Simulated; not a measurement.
Crystal: TiS3.

```
Ti S
1.0
     4.94760    0.00000    0.00000
     0.00000    3.37870    0.00000
    -1.15954    0.00000    8.67071
Ti S
2 6
Direct
  0.71280 0.75000 0.84900
  0.28720 0.25000 0.15100
  0.11170 0.75000 0.32700
  0.88830 0.25000 0.67300
  0.23990 0.75000 0.94860
  0.76010 0.25000 0.05140
  0.53860 0.75000 0.32360
  0.46140 0.25000 0.67640
```

Base run:

```yaml
Program: an electronic-structure code
Functional: LDA
Potentials_or_basis: built-in PAW
Cutoff: "420 eV (not typed: the program's choice for these potentials)"
k_mesh: 5 × 6 × 3
Occupations: fermi-dirac, width 0.05 eV
Spin: no spin polarisation
Hubbard_terms: Ti d U = 2 eV
```

Its results: band gap on the k mesh 0.49 eV, indirect (least direct gap 0.51 eV); pressure -4.1 GPa; largest force 1.175 eV/Å.

**Question.** The run is repeated on the same cell with these changes: hubbard terms from Ti d U = 2 eV to Ti d U = 4 eV. What comes out?

**Answer.** Band gap on the k mesh 0.72 eV, indirect (least direct gap 0.88 eV); pressure -2.9 GPa; largest force 1.111 eV/Å.

Caveats: odd divisions of the mesh miss points on the zone boundary, where band edges often lie, so the gap on the mesh can be too wide; the PAW data sets come from PBE, with cores solved anew for the run's functional, which leaves a small shift of forces and pressure; forces of over 1 eV/Å show positions far from the minimum, so gaps and moduli don't describe the material at rest.

A k mesh can miss the band edges.

Of two timed runs behind this (LDA+U single point; inputs of 8 atoms), the shorter took 4.2 s of wall time and the longer 4.9 s, on 4 threads of Arm Neoverse V2. Launch command: `dft run input.yaml --threads 4 --pin off --max-ram 11264MiB --backend cpu --events-out ev --progress --plain --runs-dir out`. The hosts were shared with other jobs. The program was a development build.
